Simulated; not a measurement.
## MgTe: the effect of functional

MgTe:

```
CELL_PARAMETERS angstrom
4.45891 0.00000 0.00000
-2.22946 3.86153 0.00000
0.00000 0.00000 7.23093
ATOMIC_POSITIONS crystal
Te 0.66667 0.33333 0.88500
Te 0.33333 0.66667 0.38500
Mg 0.66667 0.33333 0.50000
Mg 0.33333 0.66667 0.00000
```

The cell isn't the ideal one: volume scaled by 0.96.

Alike in all runs:

| Quantity | Value |
| --- | --- |
| Program | unnamed code |
| Task | single point |
| Potentials or basis | built-in PAW |
| k mesh | 7 × 7 × 4 |
| Occupations | fermi-dirac, width 0.05 eV |
| Spin | no spin polarisation |

| functional | cutoff | gap on the mesh (eV) | pressure (GPa) | largest force (eV/Å) |
| --- | --- | --- | --- | --- |
| PBEsol | 420 eV (not typed: the program's choice for these potentials) | 2.62 | 3.0 | 0.25 |
| r2SCAN | 500 eV (not typed: the program's choice for these potentials) | 3.48 | 3.7 | 0.27 |
| LDA | 420 eV (not typed: the program's choice for these potentials) | 2.51 | 1.6 | 0.24 |
| PBE | 420 eV (not typed: the program's choice for these potentials) | ? | ? | ? |

Question: What does the run with functional PBE give?

Answer: gap on the mesh 2.75 eV; pressure 4.3 GPa; largest force 0.26 eV/Å.

Caveats: odd divisions of the mesh miss points on the zone boundary, where band edges often lie, so the gap on the mesh can be too wide; spin-orbit coupling is left out, which moves the levels of the heavy elements; the PAW data sets come from PBE, with cores solved anew for the run's functional, which leaves a small shift of forces and pressure (some runs).

A k mesh can miss the band edges.

Wall time of the runs with 4 atoms in the input: LDA single point, 6.2 s; PBE single point, 7.1 s; PBEsol single point, 11 s; r2SCAN single point, 19 s. They ran on one thread of Intel Xeon at 2.3 GHz. Launch command: `dft run input.yaml --threads 1 --pin off --max-ram 3584MiB --backend cpu --events-out ev --progress --plain --runs-dir out`. The times give a sense of scale, and aren't a controlled comparison. The hosts were shared, and the program was a development build.
